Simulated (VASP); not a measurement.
# AlCu3 (Fm-3m) in VASP: a series of runs

The runs below take AlCu3 through single point, with PBE.

Everything below comes from runs of VASP 6.6.1. Logs are shortened: lines on timing, memory, paths and dates and some standing lists are left out, and cuts for length are marked.

### 1 The structure

It takes space group Fm-3m (No. 225, cubic). The conventional cell has a = 5.776 Å, b = 5.776 Å, c = 5.776 Å, α = 90.00°, β = 90.00°, γ = 90.00°. Cu (site symmetry -43m) is surrounded by 4 Al at 2.50 Å and 4 Cu at 2.50 Å. Around Cu (site symmetry m-3m) lie 8 Cu at 2.50 Å. Al (site symmetry m-3m) has 8 Cu at 2.50 Å as nearest neighbours.

The cell comes from a database or a generator and needn't be the stable form of this composition.

### 2 Single point, PBE

INCAR reads:

```
  PREC = Accurate
  ENCUT = 450
  EDIFF = 1E-6
  ISMEAR = 0
  SIGMA = 0.1
  LREAL = F
  LASPH = T
  NELM = 100
  ALGO = Normal
  ISIF = 2
  LWAVE = F
  LCHARG = F
  GGA = PE
  NBANDS = 26
  ADDGRID = F
```

KPOINTS reads:

```
Automatic mesh
0
Gamma
  6 6 6
```

POSCAR reads:

```
AlCu3
1.0
    0.0000000000      2.8880109880      2.8880109880
    2.8880109880      0.0000000000      2.8880109880
    2.8880109880      2.8880109880      0.0000000000
Cu Al
3 1
Direct
    0.7356810000      0.7300070000      0.7614400000
    0.2731870000      0.2520390000      0.2306780000
    0.5098200000      0.5036970000      0.4975940000
   -0.0032560000      0.0106290000     -0.0174080000
```

Potentials or basis: VASP PAW PBE potentials, release 64 (Cu, Al).

The run is started by

```sh
cat potpaw_PBE.64/Cu/POTCAR potpaw_PBE.64/Al/POTCAR > POTCAR
mpirun -np 1 vasp_std > vasp.out
```

OUTCAR:

```text
PREC = Accurate
   ENCUT = 450
   EDIFF = 1E-6
   ISMEAR = 0
   LREAL = F
   LASPH = T
   NELM = 100
   ISIF = 2
   GGA = PE

 Found    112 irreducible k-points:

 Following reciprocal coordinates:
            Coordinates               Weight
  0.000000  0.000000  0.000000      1.000000
  0.166667  0.000000  0.000000      2.000000
  0.000000  0.166667  0.000000      2.000000
  0.000000  0.000000  0.166667      2.000000
  0.166667  0.166667  0.166667      2.000000
  0.333333  0.000000  0.000000      2.000000
   k-points           NKPTS =    112   k-points in BZ     NKDIM =    112   number of bands    NBANDS=     26
   number of dos      NEDOS =    301   number of ions     NIONS =      4
   total plane-waves  NPLWV =  21952
   dimension x,y,z NGX =    28 NGY =   28 NGZ =   28
   dimension x,y,z NGXF=    56 NGYF=   56 NGZF=   56
   ions per type =               3   1
   NGX,Y,Z   is equivalent  to a cutoff of  11.40, 11.40, 11.40 a.u.
   NGXF,Y,Z  is equivalent  to a cutoff of  22.79, 22.79, 22.79 a.u.
 SYSTEM =  unknown system
   PREC   = accura    normal or accurate (medium, high low for compatibility)
   ISTART =      0    job   : 0-new  1-cont  2-samecut
   ICHARG =      2    charge: 1-file 2-atom 10-const
   ISPIN  =      1    spin polarized calculation?
   LNONCOLLINEAR =      F non collinear calculations
   LSORBIT =      F    spin-orbit coupling
   LASPH  =      T    aspherical Exc in radial PAW
   ENCUT  =  450.0 eV  33.07 Ry    5.75 a.u.   7.06  7.06  7.06*2*pi/ulx,y,z
   NELM   =    100;   NELMIN=  2; NELMDL= -5     # of ELM steps
   EDIFF  = 0.1E-05   stopping-criterion for ELM
   LREAL  =      F    real-space projection
   EDIFFG = 0.1E-04   stopping-criterion for IOM
   NSW    =      0    number of steps for IOM
   IBRION =     -1    ionic relax: 0-MD 1-quasi-New 2-CG
   NFREE  =      0    steps in history (QN), initial steepest desc. (CG)
   ISIF   =      2    stress and relaxation
   ISYM   =      2    0-nonsym 1-usesym 2-fastsym
   POTIM  = 0.5000    time-step for ionic-motion
   TEBEG  =    0.0;   TEEND  =   0.0 temperature during run
   PSTRESS=    0.0 pullay stress
   NELECT =      36.0000    total number of electrons
   NUPDOWN=      -1.0000    fix difference up-down
   EMIN   =  10.00;   EMAX   =-10.00  energy-range for DOS
   EFERMI =   0.00;   METHOD = LEGACY
   ISMEAR =     0;   SIGMA  =   0.10  broadening in eV -4-tet -1-fermi 0-gaus
   EFERMI_NEDOS =   21; number of points for ismear=-14 and -15
   IALGO  =     38    algorithm
   IMIX   =      4    mixing-type and parameters
     AMIX     =   0.40;   BMIX     =  1.00
     AMIX_MAG =   1.60;   BMIX_MAG =  1.00
  volume/ion in A,a.u.               =      12.04        81.28
  Fermi-wavevector in a.u.,A,eV,Ry     =   1.485594  2.807366 30.027919  2.206990
  Thomas-Fermi vector in A             =   2.598986
   LORBIT       =      0    0 simple, 1 ext, 2 COOP (PROOUT), +10 PAW based schemes
   GGA     = PE    functional components
   LHFCALC =     F    Hartree Fock is set to
   AEXX    =    0.0000 exact exchange contribution
   IVDW    =     0    specifies the selected vdW correction
   LEPSILON=     F    determine dielectric tensor
   LRPA    =     F    only Hartree local field effects (RPA)
 non-spin polarized calculation
 Gauss-broadening in eV      SIGMA  =   0.10
  energy-cutoff  :      450.00
  volume of cell :       48.18
 maximum number of plane-waves:      1056
   NGX = 15   NGY = 15   NGZ = 15

 number of electron      36.0000004 magnetization

 Free energy of the ion-electron system (eV)
  ---------------------------------------------------
  ext. energy  EPLUGINS =         0.00000000
  ---------------------------------------------------
  free energy    TOTEN  =       -15.45154374 eV

  energy without entropy =      -15.44582358  energy(sigma->0) =      -15.44868366

 E-fermi :   8.6919     XC(G=0): -12.3204

 val. band max:        8.6871516916   @ k =   0.1667   0.1667   0.3333
 cond. band min:       8.7746551324   @ k =   0.1667   0.1667   0.3333
 fundamental gap:      0.0875034408
 Fermi energy:         8.6919475809

 k-point     1 :       0.0000    0.0000    0.0000
  band No.  band energies     occupation
      1      -1.9257      2.00000
      2       3.9016      2.00000
      3       3.9511      2.00000
      4       4.0256      2.00000
      5       4.0531      2.00000
      6       4.0921      2.00000
[... 18 lines left out ...]
     25      15.4221      0.00000
     26      15.6631      0.00000

 k-point     2 :       0.1667    0.0000    0.0000
  band No.  band energies     occupation
      1      -1.5423      2.00000
      2       3.8308      2.00000
      3       3.9225      2.00000
      4       3.9340      2.00000
      5       4.2190      2.00000
      6       4.2778      2.00000
[... 18 lines left out ...]
     25      15.0881      0.00000
     26      15.8205      0.00000

 k-point     3 :       0.0000    0.1667    0.0000
  band No.  band energies     occupation
      1      -1.5422      2.00000
      2       3.8323      2.00000
      3       3.9208      2.00000
      4       3.9362      2.00000
      5       4.2110      2.00000
      6       4.2819      2.00000
[... 18 lines left out ...]
     25      15.1111      0.00000
     26      15.8385      0.00000

 k-point     4 :       0.0000    0.0000    0.1667
  band No.  band energies     occupation
      1      -1.5431      2.00000
      2       3.8602      2.00000
      3       3.9001      2.00000
      4       3.9346      2.00000
      5       4.2072      2.00000
      6       4.2615      2.00000
[... 18 lines left out ...]
     25      15.2095      0.00000
     26      15.8727      0.00000

 k-point     5 :       0.1667    0.1667    0.1667
  band No.  band energies     occupation
      1      -1.5431      2.00000
      2       3.8573      2.00000
      3       3.9020      2.00000
      4       3.9340      2.00000
      5       4.2058      2.00000
      6       4.2665      2.00000
[... 18 lines left out ...]
     25      15.1988      0.00000
     26      15.8708      0.00000

 k-point     6 :       0.3333    0.0000    0.0000
  band No.  band energies     occupation
      1      -0.4288      2.00000
      2       3.0564      2.00000
      3       3.9865      2.00000
      4       4.0075      2.00000
      5       4.4706      2.00000
      6       4.5517      2.00000
[... 18 lines left out ...]
     25      17.0623      0.00000
     26      18.0478      0.00000

 [... further k-points ...]
[... 5 lines left out ...]
  --------------------------------------------------------------------------------------
  -------------------------------------------------------------------------------------
  Total        2.1299016      2.1290240      2.1112632     -0.0625112      0.0270836      0.0190845
  in kB       70.8342982     70.8051137     70.2144404     -2.0789385      0.9007209      0.6346947
  external PRESSURE =      70.6179508 kB  Pullay stress =       0.0000000 kB

 VOLUME and BASIS-vectors are now :
 -----------------------------------------------------------------------------
  energy-cutoff  :      450.00
  volume of cell :       48.18
      direct lattice vectors                 reciprocal lattice vectors
     0.000000000  2.888010988  2.888010988    -0.173129535  0.173129535  0.173129535
     2.888010988  0.000000000  2.888010988     0.173129535 -0.173129535  0.173129535
     2.888010988  2.888010988  0.000000000     0.173129535  0.173129535 -0.173129535

 POSITION                                       TOTAL-FORCE (eV/Angst)
 -----------------------------------------------------------------------------------
      4.30732      4.32370      4.23292         0.226312     -0.040385      0.916798
      1.39409      1.45517      1.51686         0.318720     -0.214239     -0.394680
      2.89174      2.90942      2.92705        -0.324520     -0.270643     -0.323679
      2.86843      5.71634      2.90930        -0.220512      0.525266     -0.198439
 -----------------------------------------------------------------------------------
    total drift:                               -0.001667     -0.001047      0.001370

  FREE ENERGIE OF THE ION-ELECTRON SYSTEM (eV)
  ---------------------------------------------------
  free  energy   TOTEN  =       -15.4515437407 eV

  energy  without entropy=      -15.4458235802  energy(sigma->0) =      -15.44868366
```

It took 97 s on 1 thread of Intel Xeon Platinum 8259CL at 2.50GHz (Skylake/Cascade Lake), shared host; peak memory 0.22 GiB.

These settings aren't checked as converged: the numbers below hold their error.

What came out:

```
Free energy            : -15.4515 eV
Pressure               : 7.1 GPa
Largest force          : 0.945 eV/Å
Band gap on the k mesh : none (metal or under the smearing width)
```

### 3 Single point, PBE

INCAR: that of step 2 with these lines changed.

```diff
@@ -1,3 +1,3 @@
   PREC = Accurate
-  ENCUT = 450
+  ENCUT = 350
   EDIFF = 1E-6
```

KPOINTS reads:

```
Automatic mesh
0
Gamma
  7 7 7
```

POSCAR reads:

```
AlCu3
1.0
    0.0000000000      2.8880109880      2.8880109880
    2.8880109880      0.0000000000      2.8880109880
    2.8880109880      2.8880109880      0.0000000000
Cu Al
3 1
Direct
    0.7500000000      0.7500000000      0.7500000000
    0.2500000000      0.2500000000      0.2500000000
    0.5000000000      0.5000000000      0.5000000000
    0.0000000000      0.0000000000      0.0000000000
```

Potentials or basis: VASP PAW PBE potentials, release 64 (Cu, Al).

The run is started by

```sh
cat potpaw_PBE.64/Cu/POTCAR potpaw_PBE.64/Al/POTCAR > POTCAR
mpirun -np 1 vasp_std > vasp.out
```

It took 21 s on 1 thread of Intel Xeon Platinum 8259CL at 2.50GHz (Skylake/Cascade Lake), shared host; peak memory 0.15 GiB.

The run converged, but some of its settings lie outside the range that counts as converged, so its numbers aren't taken as properties of the crystal.

What came out:

| Quantity | Value |
| --- | --- |
| Free energy | -15.6056 eV |
| Pressure | 6.1 GPa |
| Band gap on the k mesh | none (metal or under the smearing width) |

Caveat: the cutoff is under 1.25 times the usual one of these potentials, so pressure, stress and relaxed cells hold a basis-set (Pulay) error.

### 4 For comparison

An earlier run on the cell as given: functional PBEsol; potentials or basis VASP PAW PBE potentials, release 64 (Cu, Al); cutoff 520 eV; k mesh 8 × 8 × 8; occupations fermi-dirac, width 0.05 eV; no spin polarisation.

- Pressure: 0.0 GPa
- Band gap on the k mesh: none (metal or under the smearing width)
